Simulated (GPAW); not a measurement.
Runs of GPAW 26.7.0 on NiO. It takes space group Fm-3m (No. 225, cubic). Conventional cell: a = 4.172 Å, b = 4.172 Å, c = 4.172 Å, α = 90.00°, β = 90.00°, γ = 90.00°. Ni (site symmetry m-3m) has 6 O at 2.09 Å as nearest neighbours. O (site symmetry m-3m) is surrounded by 6 Ni at 2.09 Å. 

| task | level | potentials or basis | U | cell | k mesh | optimizer | fmax | max steps | convergence | eigensolver | gap on the mesh (eV) | pressure (GPa) | moment (μB) | relaxed volume (Å³/atom) |
| --- | --- | --- | --- | --- | --- | --- | --- | --- | --- | --- | --- | --- | --- | --- |
| relaxation of cell and atoms | PBEsol+D4 | PAW data sets generated in the run's folder for this functional, pw | - | relaxed | 9 × 9 × 9 | BFGS | 0.02 eV/Å | 60 | density=1e-05 forces=0.0001 | - | none | -0.1 | 1.06 | (c) |
| relaxation of cell and atoms | PBEsol+D3(BJ)+ATM | PAW data sets generated in the run's folder for this functional, pw | - | relaxed | 9 × 9 × 9 | BFGS | 0.02 eV/Å | 60 | density=1e-05 forces=0.0001 | - | none | 0.0 | (a) | 8.81 |
| relaxation of cell and atoms | PBEsol+D3(BJ) | PAW data sets generated in the run's folder for this functional, pw | - | relaxed | 9 × 9 × 9 | BFGS | 0.02 eV/Å | 60 | density=1e-05 forces=0.0001 | - | none | 0.0 | 1.06 | 8.78 |
| band structure | BLYP | PAW data sets generated in the run's folder for this functional, pw | - | as given | 8 × 8 × 8 | - | - | - | - | davidson | - | 17.4 | 1.77 | - |
| band structure | LDA+U | the program's PAW data sets (release 1.2.1) made for this functional, pw | Ni d U = 3.5 eV | as given | 8 × 8 × 8 | - | - | - | - | - | (d) | -5.7 | 2.00 | - |
| relaxation of cell and atoms | PBEsol | PAW data sets generated in the run's folder for this functional, pw | - | relaxed | 9 × 9 × 9 | BFGS | 0.02 eV/Å | 60 | density=1e-05 forces=0.0001 | - | none | -0.1 | (b) | 8.87 |
| relaxation of cell and atoms | PBEsol+D3 | PAW data sets generated in the run's folder for this functional, pw | - | relaxed | 9 × 9 × 9 | BFGS | 0.02 eV/Å | 60 | density=1e-05 forces=0.0001 | - | none | 0.0 | 1.06 | 8.79 |

Alike in all rows: spin collinear, ferromagnetic start; cutoff (eV) 800; smearing fermi-dirac 0.05 eV.

Q: Fill in the values left out.

A: (a) 1.07; (b) 1.09; (c) 8.77; (d) 0.71.

Caveats: the stock nickel data set gives pressures a few GPa off other programs; a cell with one magnetic atom can't hold antiferromagnetic order, which such compounds often take; semilocal functionals often make such compounds metallic where correlation or magnetic order opens a gap, which also shifts bond lengths (some runs); each step starts from the last one's moments, so a moment once lost doesn't come back (some runs); the real-space grid changes only in steps as the cell moves (some runs); pairwise dispersion overbinds metals, which lowers pressure and volume (some runs); so large a pressure means that the cell lies far from this level's equilibrium, or that cutoff or potentials fall short (some runs).

A gap of «none» marks a metal or a gap under the smearing width.

Runs at the PBE level aren't shown here.

Timing: 7 timed runs behind this (inputs of 2 atoms) took 31 s to 3.8 min of wall time each (median 1.7 min), on one thread of AMD EPYC 9R45 (Zen 5) or Arm Neoverse V2. Of these: LDA+U band structure, 31 s; BLYP band structure, 35 s; PBEsol cell relaxation, 1.7 min; PBEsol+D3 cell relaxation, 1.7 min; PBEsol+D3(BJ) cell relaxation, 1.7 min; PBEsol+D4 cell relaxation, 3.8 min. This isn't a like-for-like benchmark. The hosts were shared with other jobs, which can slow a run.
